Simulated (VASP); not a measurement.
TaSe2:

```
Ta Se
1.0
     3.50985    0.00000    0.00000
    -1.75492    3.03962    0.00000
     0.00000    0.00000    6.59960
Ta Se
1 2
Direct
  0.00000 0.00000 0.00000
  0.33333 0.66667 0.24661
  0.66667 0.33333 0.75339
```

The cell is a database's computed one.

| Quantity | Value |
| --- | --- |
| Program | VASP 6.6.1 |
| Task | relaxation of cell and atoms |
| Functional | PBE |
| Potentials or basis | VASP PAW PBE potentials, release 64 (Ta_sv_GW, Se_GW) |
| Cutoff | 630 eV |
| k mesh | 9 × 9 × 4 |
| Occupations | fermi-dirac, width 0.05 eV |
| Spin | no spin polarisation |

At the start: pressure 1.3 GPa; volume 23.47 Å³/atom.

**Question.** How do energy, volume and symmetry change on relaxing?

**Answer.** Over 29 steps the energy falls by 3.8 meV/atom and the volume is 23.95 Å³/atom (+2.1 %); space group P-3m1 (No. 164, to 0.05 Å).

The path:
```
step  energy change (eV)  largest force (eV/Å)  pressure (GPa)  volume (Å³)
   1              0.0000                0.3168            1.30        70.41
   2              0.0045                0.3721           -2.46        72.36
   3             -0.0076                0.0053           -0.45        71.27
   4             -0.0101                0.0154           -0.14        70.91
   5             -0.0105                0.0232           -0.01        70.74
   6             -0.0105                0.0259           -0.01        70.71
   7             -0.0105                0.0273            0.02        70.68
   8             -0.0105                0.0249            0.00        70.70
   9             -0.0106                0.0144            0.08        70.71
  10             -0.0106                0.0162            0.26        70.73
  11             -0.0106                0.0157            0.26        70.74
  12             -0.0106                0.0169            0.28        70.76
  13             -0.0107                0.0191            0.35        70.79
  14             -0.0108                0.0220            0.29        70.87
  15             -0.0109                0.0307            0.26        71.02
  16             -0.0110                0.0475            0.31        71.33
  17             -0.0112                0.0138            0.14        71.52
  18             -0.0112                0.0383           -0.30        71.84
  19             -0.0113                0.0112           -0.13        71.67
  20             -0.0113                0.0056           -0.03        71.64
  21             -0.0113                0.0082           -0.08        71.65
  22             -0.0113                0.0102           -0.05        71.67
  23             -0.0114                0.0161           -0.06        71.71
  24             -0.0114                0.0270           -0.05        71.80
  25             -0.0114                0.0014            0.10        71.75
  26             -0.0114                0.0077            0.03        71.77
  27             -0.0114                0.0058            0.05        71.80
  28             -0.0115                0.0012           -0.05        71.91
  29             -0.0115                0.0042            0.00        71.86
```

Final structure:
```
CELL_PARAMETERS angstrom
3.49233 0.00000 0.00000
-1.74616 3.02444 0.00000
0.00000 0.00000 6.80306
ATOMIC_POSITIONS crystal
Ta 0.00000 0.00000 0.00000
Se 0.33333 0.66667 0.24410
Se 0.66667 0.33333 0.75590
```

Caveat: this functional lacks dispersion, which binds the layers, so the pressure and a relaxed spacing across them are unreliable.

The PBE cell relaxation behind this (3 atoms in its input) took 28 min (wall time) on one MPI rank of Intel Xeon Platinum 8259CL (Skylake/Cascade Lake). Launch command: `mpirun -np 1 vasp_std > vasp.out`. The host was shared with other jobs.
